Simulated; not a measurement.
## Relaxed lattice of Ti$_{3}$AlN against the dispersion correction

Method: plane-wave DFT with PAW (420 eV, 500 eV for r²SCAN). Each run relaxes cell and atoms to zero pressure from this start:

```yaml
crystal:
  lattice:
    - [4.11701, 0.00000, 0.00000]
    - [0.00000, 4.11701, 0.00000]
    - [0.00000, 0.00000, 4.11701]
  atoms:
    - { symbol: Ti, position: [0.50000, 0.00000, 0.50000] }
    - { symbol: Ti, position: [0.50000, 0.50000, 0.00000] }
    - { symbol: Ti, position: [0.00000, 0.50000, 0.50000] }
    - { symbol: Al, position: [0.00000, 0.00000, 0.00000] }
    - { symbol: N, position: [0.50000, 0.50000, 0.50000] }
```

The Γ-centred k-mesh is 10×10×10, the occupation rule is Gaussian smearing, 0.1 eV and the spin treatment is unpolarised.

Lengths are those of the conventional cell, space group Pm-3m.

| dispersion correction | a (Å) | volume (Å³/atom) | gap on mesh (eV) |
| --- | --- | --- | --- |
| PBE, none | 4.127 | 14.05 | metal |
| PBE, D3(BJ) | 4.078 | 13.56 | metal |
| PBE, D3(BJ)+ATM | 4.087 | 13.65 | metal |
| PBE, D4 | 4.099 | 13.77 | metal |
| r2SCAN, none | 4.112 | 13.90 | metal |

What does r2SCAN, rVV10 give?

It gives:

```json
{"dispersion correction": "r2SCAN, rVV10", "a (Å)": "4.104", "volume (Å³/atom)": "13.83", "gap on mesh (eV)": "metal"}
```

Cost: 6 runs of about 3.1 core-minutes in all, on Intel Xeon Platinum 8488C (Sapphire Rapids) (shared hosts).